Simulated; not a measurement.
Input, command and steps of a relaxation.

```yaml
crystal:
  lattice:
    - [15.3, 0.0, 0.0]
    - [0.0, 14.2, 0.0]
    - [0.0, 0.0, 6.9050500627]
  atoms:
    - { symbol: In, position: [0.4312700056, 0.3289792687, 0.5001684392], spin: 0.3 }
    - { symbol: In, position: [0.2938100167, 0.5855103656, 0.5001684392], spin: 0.3 }
    - { symbol: In, position: [0.5687299944, 0.5855103656, 0.5001684392], spin: 0.3 }
    - { symbol: In, position: [0.5687299944, 0.4144896344, 0.0001684392], spin: 0.3 }
    - { symbol: In, position: [0.4312700056, 0.6710207313, 0.0001684392], spin: 0.3 }
    - { symbol: In, position: [0.7061899833, 0.6710207313, 0.0001684392], spin: 0.3 }
    - { symbol: P, position: [0.4312700056, 0.3289792687, 0.8748325608], spin: 0.3 }
    - { symbol: P, position: [0.2938100167, 0.5855103656, 0.8748325608], spin: 0.3 }
    - { symbol: P, position: [0.5687299944, 0.5855103656, 0.8748325608], spin: 0.3 }
    - { symbol: P, position: [0.5687299944, 0.4144896344, 0.3748325608], spin: 0.3 }
    - { symbol: P, position: [0.4312700056, 0.6710207313, 0.3748325608], spin: 0.3 }
    - { symbol: P, position: [0.7061899833, 0.6710207313, 0.3748325608], spin: 0.3 }
basis:
  ecutwfc: 420
kpoints:
  mp_grid: { grid: [1, 1, 5] }
hamiltonian:
  xc: pbe
scf:
  occupations: { method: gaussian, width: 0.05 }
output:
  forces: true
  stress: true
  eigenvalues: true
  populations: true
  write_density: true
  write_potential: true
  elf: true
  volumetric_format: npy
magnetization:
  spin_polarized: true
relax:
  adjacent_minimum: "off"
  f_tol: 0.02
  max_steps: 45
  cell: { fix: [a, b, alpha, beta, gamma], stress_tol: 0.03 }
```

```bash
dft run input.yaml --threads 4 --pin off --max-ram 11264MiB --backend cpu --events-out ev --progress --plain --runs-dir out
```

The calculation used DFT PBE, scalar-relativistic, plane waves, PAW.

Of 12 frames 9 are shown, positions in Å and forces in eV/Å; the SCF threshold varies from step to step. Steps run on the plane waves of an earlier cell, with a Pulay correction in the pressure. The basis is chosen afresh for the last frame, the zero of the energies, and at times for earlier ones too; energy and pressure can step there, also at an unchanged geometry. Where two frames share a geometry here, they differ by under 2 meV/atom and 0.3 GPa.

```xyz
12
Lattice="15.3000 0.0000 0.0000 0.0000 14.2000 0.0000 0.0000 0.0000 6.9051" Properties=species:S:1:pos:R:3:forces:R:3 pbc="T T T" step=1 free_energy_over_end_meV_per_atom=293.47 pressure_GPa=-0.46
In    6.5984    4.6715    3.4537    0.7462    0.4625    0.4123
In    4.4953    8.3142    3.4537    0.7723    0.4154    0.4114
In    8.7016    8.3142    3.4537    0.1203    0.0691   -0.6842
In    8.7016    5.8858    0.0012   -1.1581    0.0127    0.3927
In    6.5984    9.5285    0.0012   -0.5670   -1.0101    0.3930
In   10.8047    9.5285    0.0012   -0.1939   -0.1127    0.7506
P     6.5984    4.6715    6.0408    0.0882    0.0445   -0.0382
P     4.4953    8.3142    6.0408    0.0822    0.0536   -0.0378
P     8.7016    8.3142    6.0408    0.3578    0.2071   -0.7240
P     8.7016    5.8858    2.5882    0.1748   -0.6462   -0.4079
P     6.5984    9.5285    2.5882   -0.4742    0.4758   -0.4077
P    10.8047    9.5285    2.5882    0.0514    0.0283   -0.0602
12
Lattice="15.3000 0.0000 0.0000 0.0000 14.2000 0.0000 0.0000 0.0000 6.8496" Properties=species:S:1:pos:R:3:forces:R:3 pbc="T T T" step=2 free_energy_over_end_meV_per_atom=201.62 pressure_GPa=-0.31
In    6.7248    4.7414    3.4908    0.5973    0.3561    0.6350
In    4.6187    8.3889    3.4907    0.6055    0.3384    0.6357
In    8.6975    8.3120    3.2717   -0.0059   -0.0026   -0.5758
In    8.5143    5.9331    0.0250   -0.5862    0.2974   -0.0514
In    6.5459    9.3425    0.0251   -0.0360   -0.6564   -0.0511
In   10.7664    9.5062    0.1003   -0.4445   -0.2570    0.6444
P     6.5511    4.6568    6.0173   -0.2909   -0.2992   -0.2081
P     4.4589    8.2805    6.0173   -0.4050   -0.1020   -0.2087
P     8.7349    8.3335    5.8600    0.1937    0.1114   -0.2239
P     8.7823    5.8070    2.5277    0.2393   -0.1959   -0.2556
P     6.5703    9.6380    2.5278   -0.0498    0.3057   -0.2562
P    10.8348    9.5455    2.6068    0.1825    0.1041   -0.0843
12
Lattice="15.3000 0.0000 0.0000 0.0000 14.2000 0.0000 0.0000 0.0000 6.7976" Properties=species:S:1:pos:R:3:forces:R:3 pbc="T T T" step=3 free_energy_over_end_meV_per_atom=121.67 pressure_GPa=-0.22
In    6.8702    4.8224    3.5647    0.4505    0.2972    0.8075
In    4.7613    8.4741    3.5646    0.4836    0.2415    0.8089
In    8.7067    8.3174    3.1269   -0.0795   -0.0456   -0.4848
In    8.3652    5.9707   -0.0113   -0.4244    0.0812   -0.1937
In    6.5038    9.1946   -0.0112   -0.1423   -0.4068   -0.1935
In   10.6751    9.4534    0.2192   -0.6868   -0.3965    0.5648
P     6.4841    4.5843    5.9937   -0.0911   -0.4023   -0.3727
P     4.3624    8.2588    5.9936   -0.3956    0.1216   -0.3744
P     8.7513    8.3429    5.7296    0.1895    0.1089   -0.0537
P     8.8545    5.7815    2.4436    0.2715    0.0162   -0.2039
P     6.5842    9.7133    2.4436    0.1497    0.2262   -0.2043
P    10.8812    9.5720    2.6303    0.2748    0.1582   -0.1004
12
Lattice="15.3000 0.0000 0.0000 0.0000 14.2000 0.0000 0.0000 0.0000 6.7557" Properties=species:S:1:pos:R:3:forces:R:3 pbc="T T T" step=5 free_energy_over_end_meV_per_atom=31.65 pressure_GPa=0.01
In    7.1449    4.9644    3.7175    0.2657    0.0586    0.0507
In    5.0219    8.6409    3.7175    0.1834    0.2011    0.0503
In    8.7368    8.3348    2.9610    0.0540    0.0314    0.1042
In    8.1552    5.9781   -0.0561   -0.1284   -0.0412    0.2132
In    6.4050    9.0092   -0.0561   -0.1015   -0.0907    0.2127
In   10.3904    9.2891    0.4111   -0.1807   -0.1047   -0.0802
P     6.4530    4.3760    5.9259    0.0196   -0.1645   -0.1614
P     4.1664    8.3358    5.9258   -0.1312    0.0989   -0.1605
P     8.6933    8.3095    5.6093   -0.1516   -0.0875   -0.0030
P     8.9971    5.8023    2.3287    0.0055    0.0923   -0.1251
P     6.6736    9.8264    2.3287    0.0829   -0.0413   -0.1252
P    10.9625    9.6188    2.6540    0.0823    0.0476    0.0242
12
Lattice="15.3000 0.0000 0.0000 0.0000 14.2000 0.0000 0.0000 0.0000 6.7627" Properties=species:S:1:pos:R:3:forces:R:3 pbc="T T T" step=6 free_energy_over_end_meV_per_atom=14.26 pressure_GPa=0.03
In    7.3000    4.9871    3.7609    0.1419   -0.0118    0.1285
In    5.1190    8.7640    3.7607    0.0599    0.1292    0.1285
In    8.8341    8.3915    2.9750   -0.1726   -0.0996    0.2909
In    8.0595    5.8990    0.0423   -0.0308   -0.0593    0.1169
In    6.2885    8.9659    0.0421   -0.0678    0.0028    0.1164
In   10.2608    9.2140    0.3454   -0.1245   -0.0725   -0.1430
P     6.4526    4.2805    5.8816    0.0512   -0.0989   -0.1596
P     4.0836    8.3830    5.8812   -0.0583    0.0931   -0.1589
P     8.5201    8.2094    5.6133    0.1096    0.0635    0.0259
P     9.0995    5.8504    2.3385   -0.0582    0.0568   -0.1657
P     6.7661    9.8914    2.3382    0.0207   -0.0782   -0.1655
P    11.0161    9.6495    2.5247    0.1289    0.0749   -0.0144
12
Lattice="15.3000 0.0000 0.0000 0.0000 14.2000 0.0000 0.0000 0.0000 6.7983" Properties=species:S:1:pos:R:3:forces:R:3 pbc="T T T" step=7 free_energy_over_end_meV_per_atom=6.27 pressure_GPa=-0.06
In    7.4836    4.9779    3.8232    0.0050   -0.1115    0.0939
In    5.2024    8.9280    3.8231   -0.0939    0.0599    0.0942
In    8.8658    8.4102    3.0800    0.0025    0.0012    0.0112
In    7.9634    5.8280    0.1046   -0.0529   -0.1541    0.0347
In    6.1791    8.9180    0.1047   -0.1596    0.0319    0.0345
In   10.1658    9.1585    0.3175    0.1107    0.0631    0.3528
P     6.4766    4.1545    5.8378    0.2418    0.1538   -0.1070
P     3.9870    8.4662    5.8379    0.2534    0.1317   -0.1065
P     8.4197    8.1514    5.6872   -0.0334   -0.0193   -0.2258
P     9.1729    5.8894    2.3071   -0.1244    0.0454   -0.0109
P     6.8362    9.9360    2.3070   -0.0227   -0.1299   -0.0112
P    11.0474    9.6675    2.4609   -0.1265   -0.0721   -0.1600
12
Lattice="15.3000 0.0000 0.0000 0.0000 14.2000 0.0000 0.0000 0.0000 6.9032" Properties=species:S:1:pos:R:3:forces:R:3 pbc="T T T" step=8 free_energy_over_end_meV_per_atom=1.83 pressure_GPa=0.03
In    7.6387    4.8527    3.8987   -0.0208    0.0464   -0.0709
In    5.1718    9.1244    3.8988    0.0288   -0.0418   -0.0707
In    8.8063    8.3765    3.1527    0.0039    0.0019    0.0560
In    7.9737    5.7842    0.1073    0.0451    0.1331   -0.0216
In    6.1470    8.9488    0.1076    0.1370   -0.0273   -0.0221
In   10.0774    9.1073    0.3911   -0.0201   -0.0123   -0.1012
P     6.6459    4.0542    5.9032   -0.0211   -0.1433    0.0054
P     3.9854    8.6610    5.9036   -0.1337    0.0531    0.0058
P     8.3878    8.1324    5.7473   -0.0612   -0.0349    0.2014
P     9.1606    5.9041    2.3131    0.0082   -0.0390   -0.0104
P     6.8425    9.9190    2.3131   -0.0303    0.0269   -0.0100
P    10.9629    9.6208    2.5053    0.0641    0.0372    0.0385
12
Lattice="15.3000 0.0000 0.0000 0.0000 14.2000 0.0000 0.0000 0.0000 6.9112" Properties=species:S:1:pos:R:3:forces:R:3 pbc="T T T" step=10 free_energy_over_end_meV_per_atom=0.05 pressure_GPa=0.00
In    7.6650    4.7946    3.8808   -0.0222   -0.0154    0.0068
In    5.1352    9.1746    3.8806   -0.0278   -0.0120    0.0047
In    8.7817    8.3641    3.1859    0.0376    0.0225    0.0024
In    7.9975    5.7615    0.0838   -0.0128   -0.0024    0.0020
In    6.1423    8.9791    0.0828   -0.0107   -0.0119    0.0018
In   10.0436    9.0911    0.4159    0.0195    0.0081   -0.0110
P     6.8032    3.9069    5.9150    0.0138   -0.0006   -0.0046
P     3.9382    8.8678    5.9156    0.0095    0.0125   -0.0034
P     8.3537    8.1094    5.7830   -0.0041    0.0047    0.0162
P     9.1541    5.9027    2.3094    0.0108    0.0022   -0.0122
P     6.8365    9.9164    2.3087    0.0081    0.0058   -0.0122
P    10.9490    9.6172    2.5226   -0.0216   -0.0134    0.0095
12
Lattice="15.3000 0.0000 0.0000 0.0000 14.2000 0.0000 0.0000 0.0000 6.9050" Properties=species:S:1:pos:R:3:forces:R:3 pbc="T T T" step=12 free_energy_over_end_meV_per_atom=0.00 pressure_GPa=0.00
In    7.6619    4.7886    3.8695    0.0052    0.0012   -0.0048
In    5.1250    9.1694    3.8735    0.0059    0.0048    0.0061
In    8.7895    8.3636    3.1868   -0.0024   -0.0033    0.0029
In    7.9954    5.7686    0.0778    0.0076   -0.0006    0.0085
In    6.1329    8.9765    0.0867    0.0044    0.0100   -0.0034
In   10.0521    9.0911    0.4146   -0.0040    0.0025    0.0031
P     6.8196    3.8987    5.9099   -0.0043   -0.0052    0.0024
P     3.9303    8.8838    5.9125   -0.0119   -0.0028   -0.0002
P     8.3484    8.1205    5.7819    0.0107   -0.0088   -0.0059
P     9.1554    5.9021    2.3037   -0.0070   -0.0025   -0.0051
P     6.8367    9.9092    2.3094   -0.0081    0.0017   -0.0036
P    10.9527    9.6134    2.5252    0.0039    0.0032    0.0001
```

Time: 9.6 min on 4 threads of Arm Neoverse V1 (shared host), peak memory 2.5 GiB.